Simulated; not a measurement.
Crystal: Fe2O3 (Hematite).

```
CELL_PARAMETERS angstrom
2.51900 1.45435 4.59067
-2.51900 1.45435 4.59067
0.00000 -2.90869 4.59067
ATOMIC_POSITIONS crystal
Fe 0.35530 0.35530 0.35530
Fe 0.14470 0.14470 0.14470
Fe 0.64470 0.64470 0.64470
Fe 0.85530 0.85530 0.85530
O 0.55590 0.25000 0.94410
O 0.25000 0.94410 0.55590
O 0.94410 0.55590 0.25000
O 0.44410 0.75000 0.05590
O 0.75000 0.05590 0.44410
O 0.05590 0.44410 0.75000
```

Program: an electronic-structure code. Alike in all runs: spin collinear, ferromagnetic start; cell as given; smearing fermi-dirac 0.05 eV.

**Question.** Order these runs on this cell by their band gap on the k mesh, lowest first.
A. level PBE; potentials or basis SPMS NC; k mesh 7 × 7 × 7; cutoff (eV) 1034; points for each segment of the path 10
B. level HSE06; potentials or basis built-in PAW; k mesh 4 × 4 × 4; cutoff (eV) 420
C. level PBE0; potentials or basis built-in PAW; k mesh 4 × 4 × 4; cutoff (eV) 420

**Answer.** A (metal), B (2.26 eV), C (3.02 eV).

Caveats: only a ferromagnetic start was run, and an antiferromagnetic order may lie lower in energy; the magnetic or orbital state may not be the lowest (some runs); semilocal functionals often make such compounds metallic where correlation or magnetic order opens a gap, which also shifts bond lengths (some runs).

A k mesh can miss the band edges.

Not every run made on this cell is shown here.

Time and hardware: 3 timed runs behind this (inputs of 10 atoms) took 53 s to 4.2 min of wall time each, on 2 threads of AMD EPYC 7R13 (Zen 3) or Intel Xeon Platinum 8259CL (Skylake/Cascade Lake), plus one NVIDIA H100 GPU for 2 of the runs. The hosts were shared with other jobs. The program was a development build.
